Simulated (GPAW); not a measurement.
Runs of GPAW 26.7.0 on SrO. The structure is cubic, space group Fm-3m (No. 225). Conventional cell: a = 5.133 Å, b = 5.133 Å, c = 5.133 Å, α = 90.00°, β = 90.00°, γ = 90.00°. Sr (site symmetry m-3m) has 6 O at 2.57 Å as nearest neighbours. Around O (site symmetry m-3m) lie 6 Sr at 2.57 Å. 

| task | level | potentials or basis | cell | k mesh | cutoff (eV) | maxiter | band path | band points | optimizer | fmax | gap on the mesh (eV) | pressure (GPa) |
| --- | --- | --- | --- | --- | --- | --- | --- | --- | --- | --- | --- | --- |
| band structure | GLLB-SC | the program's PAW data sets (release 1.2.1) made for this functional, pw | as given | 7 × 7 × 7 | 800 | 150 | GXWKGLUWLK,UX | 60 | - | - | (c) | - |
| band structure | PBE | GPAW PAW data sets (gpaw-data 1.2.1), pw | as given | 9 × 9 × 9 | 800 | 150 | GXWKGLUWLK,UX | 100 | - | - | 3.42 | 3.8 |
| relaxation of cell and atoms | PBEsol+D3(BJ) | PAW data sets generated in the run's folder for this functional, pw | relaxed | 9 × 9 × 9 | 800 | 150 | - | - | FIRE | 0.05 eV/Å | 3.29 | 0.5 |
| Wannier functions | r2SCAN | GPAW PAW data sets (gpaw-data 1.2.1), pw | as given | 9 × 9 × 9 | 800 | 150 | - | - | - | - | (a) | 2.1 |
| single point | LDA | the program's PAW data sets (release 1.2.1) made for this functional, pw | as given | 7 × 7 × 7 | 650 | 80 | - | - | - | - | (b) | -4.5 |

Alike in all rows: no spin polarisation; smearing fermi-dirac 0.05 eV.

Fill in the values left out.

(a) 3.89; (b) 3.30; (c) 6.95.

Caveats: an odd mesh through Γ misses points on the zone boundary, where band edges often lie (some runs); the GLLB-SC gap is the Kohn-Sham gap of the path plus the derivative discontinuity (some runs); a model potential gives levels but no total energy (some runs); the real-space grid changes only in steps as the cell moves (some runs); the PAW data sets were made with another functional, which shifts forces and pressure a little (some runs); the cutoff is short for stress and forces, so pressures can be off by a GPa or more (some runs).

A k mesh can miss the band edges, and the runs leave out spin-orbit coupling on Sr.

Not every run made on this cell is shown here.

Run times: 5 timed runs behind this (inputs of 2 atoms) took 10 s to 3.8 min of wall time each (median 48 s), on one thread of various AMD EPYC, Arm Neoverse and Intel Xeon processors. For example: LDA single point, 10 s; GLLB-SC band structure, 23 s; PBE band structure, 48 s; PBEsol+D3(BJ) cell relaxation, 1.8 min. The times give a sense of scale, and aren't a controlled comparison. The hosts were shared with other jobs.
